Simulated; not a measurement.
The system is Te3As2 (Kalgoorlieite).

```xyz
10
Lattice="7.1787 -2.0099 0.0000 7.1787 2.0099 0.0000 -0.8812 0.0000 9.8597" Properties=species:S:1:pos:R:3 pbc="T T T"
Te    8.1320    0.0000    9.5097
Te    5.3441    0.0000    0.3500
Te    2.6092    0.0000    6.5173
Te   10.8670    0.0000    3.3424
Te   13.3139    0.0000    7.0319
Te    0.1622    0.0000    2.8278
As    5.0590    0.0000    5.5155
As    8.4171    0.0000    4.3442
As   10.6914    0.0000    8.4715
As    2.7847    0.0000    1.3882
```

* Program: an electronic-structure code
* Task: relaxation of cell and atoms
* Functional: PBE
* Potentials or basis: built-in PAW
* Cutoff: 420 eV (not typed: the program's choice for these potentials)
* k mesh: 7 × 7 × 3
* Occupations: fermi-dirac, width 0.05 eV
* Spin: no spin polarisation

At the start: volume 28.45 Å³/atom.

Task: How do energy, volume and symmetry change on relaxing?

Result: It ends after 7 steps and the volume is 30.72 Å³/atom (+8.0 %); space group C2/m (No. 12, to 0.05 Å).

The path:
```
step  energy change (eV)  largest force (eV/Å)  volume (Å³)
   1              0.0000                0.2293       284.53
   2             -0.0446                0.2456       316.58
   3             -0.1059                0.0722       306.98
   4             -0.1080                0.0268       305.87
   5             -0.1084                0.0168       306.28
   6             -0.1087                0.0054       307.18
   7             -0.1120                0.0052       307.18
```

Final structure:
```cif
data_structure
_symmetry_space_group_name_H-M 'P 1'
_symmetry_Int_Tables_number 1
_cell_length_a 7.7594
_cell_length_b 7.7594
_cell_length_c 10.1323
_cell_angle_alpha 95.725
_cell_angle_beta 95.725
_cell_angle_gamma 30.414
_cell_volume 307.18
loop_
_atom_site_label
_atom_site_type_symbol
_atom_site_fract_x
_atom_site_fract_y
_atom_site_fract_z
_atom_site_occupancy
Te1 Te 0.63006 0.63006 0.96791 1
Te2 Te 0.36994 0.36994 0.03209 1
Te3 Te 0.21830 0.21830 0.66426 1
Te4 Te 0.78170 0.78170 0.33574 1
Te5 Te 0.95857 0.95857 0.71479 1
Te6 Te 0.04143 0.04143 0.28521 1
As1 As 0.37541 0.37541 0.56284 1
As2 As 0.62459 0.62459 0.43716 1
As3 As 0.79438 0.79438 0.85943 1
As4 As 0.20562 0.20562 0.14057 1
```

Caveat: the plane-wave basis is chosen anew once the cell has moved, so the energies of steps on either side of that aren't comparable.

Timing: the PBE cell relaxation behind this (10 atoms in its input) took 2.8 min of wall time on 4 threads of Arm Neoverse V1, with a peak memory of 1.5 GiB. Launch command: `dft run input.yaml --threads 4 --pin off --max-ram 11264MiB --backend cpu --events-out ev --progress --plain --runs-dir out`. The host was shared, and the program was a development build.
